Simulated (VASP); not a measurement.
Crystal: VS2.

```xyz
3
Lattice="3.2697 0.0000 0.0000 -1.6348 2.8316 0.0000 0.0000 0.0000 5.9331" Properties=species:S:1:pos:R:3 pbc="T T T"
V     0.0000    0.0000    0.0000
S     0.0000    1.8877    1.4202
S     1.6348    0.9439    4.5128
```

The cell is a database's computed one.

```yaml
Program: VASP 6.6.1
Task: relaxation of cell and atoms
Functional: BLYP
Dispersion: D4
Potentials_or_basis: VASP PAW PBE potentials, release 64 (V_sv, S)
Cutoff: 600 eV
k_mesh: 7 × 7 × 4
Occupations: fermi-dirac, width 0.05 eV
Spin: collinear spin, ferromagnetic start
Starting_moments: "[2.0, 0.0, 0.0] μB"
```

At the start: pressure -1.0 GPa; volume 18.31 Å³/atom.

**Question.** How do energy, volume and symmetry change on relaxing?

**Answer.** Over 12 steps the energy falls by 16.7 meV/atom and the volume is 16.94 Å³/atom (-7.5 %); space group P-3m1 (No. 164, to 0.05 Å); moment 0.60 μB per cell.

Step by step:
```
step  energy change (eV)  largest force (eV/Å)  pressure (GPa)  volume (Å³)
   1              0.0000                0.3891           -0.99        54.93
   2             -0.0198                0.2279           -0.91        54.04
   3             -0.0268                0.0531           -0.66        53.15
   4             -0.0330                0.2057            0.64        52.16
   5             -0.0335                0.2983            1.55        51.57
   6             -0.0360                0.2815            1.56        51.43
   7             -0.0422                0.2312            1.45        51.00
   8             -0.0472                0.1245            1.40        50.13
   9             -0.0496                0.0041            0.36        50.59
  10             -0.0497                0.0307            0.06        50.72
  11             -0.0498                0.0224            0.03        50.75
  12             -0.0500                0.0004            0.01        50.83
```

Final structure:
```xyz
3
Lattice="3.2231 0.0000 0.0000 -1.6115 2.7913 0.0000 0.0000 0.0000 5.6504" Properties=species:S:1:pos:R:3 pbc="T T T"
V     0.0000    0.0000    0.0000
S     0.0000    1.8609    1.4509
S     1.6115    0.9304    4.1995
```

Caveat: the PAW data sets were made with another functional, which shifts forces and pressure a little.

The BLYP+D4 cell relaxation behind this (3 atoms in its input) took 16 min of wall time on one MPI rank of Intel Xeon Platinum 8175M (Skylake/Cascade Lake). Launch command: `mpirun -np 1 vasp_std > vasp.out`. The host was shared, so the time is rough.
